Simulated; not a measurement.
# ZrO2: the cost of one run

Method: DFT PBE, scalar-relativistic, plane waves, PAW.

**1. The system as given**

The structure is monoclinic, space group P2_1/c (No. 14). The conventional cell has a = 5.149 Å, b = 5.202 Å, c = 5.323 Å, α = 90.00°, β = 99.16°, γ = 90.00°. Zr (site symmetry 1) is surrounded by 7 O at 2.05 to 2.27 Å. O (site symmetry 1) has 4 Zr at 2.15 to 2.27 Å as nearest neighbours. Around O (site symmetry 1) lie 3 Zr at 2.05 to 2.16 Å.

As a file:

```
Zr O
1.0
     4.30094   -5.20230    5.25516
    -4.30094   -5.20230   -5.25516
     5.99646    5.20230   -5.25516
Zr O
16 32
Direct
  0.11825 0.87565 0.03360
  0.11825 0.37565 0.53360
  0.61825 0.37565 0.03360
  0.61825 0.87565 0.53360
  0.59205 0.58465 0.71640
  0.59205 0.08465 0.21640
  0.09205 0.08465 0.71640
  0.09205 0.58465 0.21640
  0.38175 0.12435 0.46640
  0.38175 0.62435 0.96640
  0.88175 0.62435 0.46640
  0.88175 0.12435 0.96640
  0.90795 0.41535 0.78360
  0.90795 0.91535 0.28360
  0.40795 0.91535 0.78360
  0.40795 0.41535 0.28360
  0.34655 0.88245 0.98490
  0.34655 0.38245 0.48490
  0.84655 0.38245 0.98490
  0.84655 0.88245 0.48490
  0.14755 0.86165 0.26510
  0.14755 0.36165 0.76510
  0.64755 0.36165 0.26510
  0.64755 0.86165 0.76510
  0.15345 0.11755 0.51510
  0.15345 0.61755 0.01510
  0.65345 0.61755 0.51510
  0.65345 0.11755 0.01510
  0.35245 0.13835 0.23490
  0.35245 0.63835 0.73490
  0.85245 0.63835 0.23490
  0.85245 0.13835 0.73490
  0.86895 0.66110 0.86155
  0.86895 0.16110 0.36155
  0.36895 0.16110 0.86155
  0.36895 0.66110 0.36155
  0.54955 0.50740 0.88845
  0.54955 0.00740 0.38845
  0.04955 0.00740 0.88845
  0.04955 0.50740 0.38845
  0.63105 0.33890 0.63845
  0.63105 0.83890 0.13845
  0.13105 0.83890 0.63845
  0.13105 0.33890 0.13845
  0.95045 0.49260 0.61155
  0.95045 0.99260 0.11155
  0.45045 0.99260 0.61155
  0.45045 0.49260 0.11155
```

The runs take a perfect supercell of 48 atoms; the defect goes to fractional position (0.118, 0.876, 0.034).

**2. The perfect supercell**

Input file input.yaml:

```yaml
crystal:
  lattice:
    - [4.300938, -5.2023, 5.255159]
    - [-4.300938, -5.2023, -5.255159]
    - [5.996462, 5.2023, -5.255159]
  atoms:
    - { symbol: Zr, position: [0.11825, 0.87565, 0.0336] }
    - { symbol: Zr, position: [0.11825, 0.37565, 0.5336] }
    - { symbol: Zr, position: [0.61825, 0.37565, 0.0336] }
    - { symbol: Zr, position: [0.61825, 0.87565, 0.5336] }
    - { symbol: Zr, position: [0.59205, 0.58465, 0.7164] }
    - { symbol: Zr, position: [0.59205, 0.08465, 0.2164] }
    - { symbol: Zr, position: [0.09205, 0.08465, 0.7164] }
    - { symbol: Zr, position: [0.09205, 0.58465, 0.2164] }
    - { symbol: Zr, position: [0.38175, 0.12435, 0.4664] }
    - { symbol: Zr, position: [0.38175, 0.62435, 0.9664] }
    - { symbol: Zr, position: [0.88175, 0.62435, 0.4664] }
    - { symbol: Zr, position: [0.88175, 0.12435, 0.9664] }
    - { symbol: Zr, position: [0.90795, 0.41535, 0.7836] }
    - { symbol: Zr, position: [0.90795, 0.91535, 0.2836] }
    - { symbol: Zr, position: [0.40795, 0.91535, 0.7836] }
    - { symbol: Zr, position: [0.40795, 0.41535, 0.2836] }
    - { symbol: O, position: [0.34655, 0.88245, 0.9849] }
    - { symbol: O, position: [0.34655, 0.38245, 0.4849] }
    - { symbol: O, position: [0.84655, 0.38245, 0.9849] }
    - { symbol: O, position: [0.84655, 0.88245, 0.4849] }
    - { symbol: O, position: [0.14755, 0.86165, 0.2651] }
    - { symbol: O, position: [0.14755, 0.36165, 0.7651] }
    - { symbol: O, position: [0.64755, 0.36165, 0.2651] }
    - { symbol: O, position: [0.64755, 0.86165, 0.7651] }
    - { symbol: O, position: [0.15345, 0.11755, 0.5151] }
    - { symbol: O, position: [0.15345, 0.61755, 0.0151] }
    - { symbol: O, position: [0.65345, 0.61755, 0.5151] }
    - { symbol: O, position: [0.65345, 0.11755, 0.0151] }
    - { symbol: O, position: [0.35245, 0.13835, 0.2349] }
    - { symbol: O, position: [0.35245, 0.63835, 0.7349] }
    - { symbol: O, position: [0.85245, 0.63835, 0.2349] }
    - { symbol: O, position: [0.85245, 0.13835, 0.7349] }
    - { symbol: O, position: [0.86895, 0.6611, 0.86155] }
    - { symbol: O, position: [0.86895, 0.1611, 0.36155] }
    - { symbol: O, position: [0.36895, 0.1611, 0.86155] }
    - { symbol: O, position: [0.36895, 0.6611, 0.36155] }
    - { symbol: O, position: [0.54955, 0.5074, 0.88845] }
    - { symbol: O, position: [0.54955, 0.0074, 0.38845] }
    - { symbol: O, position: [0.04955, 0.0074, 0.88845] }
    - { symbol: O, position: [0.04955, 0.5074, 0.38845] }
    - { symbol: O, position: [0.63105, 0.3389, 0.63845] }
    - { symbol: O, position: [0.63105, 0.8389, 0.13845] }
    - { symbol: O, position: [0.13105, 0.8389, 0.63845] }
    - { symbol: O, position: [0.13105, 0.3389, 0.13845] }
    - { symbol: O, position: [0.95045, 0.4926, 0.61155] }
    - { symbol: O, position: [0.95045, 0.9926, 0.11155] }
    - { symbol: O, position: [0.45045, 0.9926, 0.61155] }
    - { symbol: O, position: [0.45045, 0.4926, 0.11155] }
basis:
  ecutwfc: 420
  fft_grid_basis: typed
kpoints:
  mp_grid: { grid: [2, 2, 2] }
hamiltonian:
  xc: pbe
  pseudopotentials: { kind: paw }
scf:
  occupations: { method: gaussian, width: 0.05 }
output:
  forces: true
  stress: false
  eigenvalues: true
  bader: false
  write_density: true
  volumetric_format: npy
```

Launch:

```
dft run input.yaml --threads 4 --pin off --max-ram 10240MiB --backend cpu --events-out ev --progress --plain --runs-dir out
```

What time and memory should one allow on 4 threads of Arm Neoverse N1, shared host?

About 28 s, with a peak of 3 GiB.
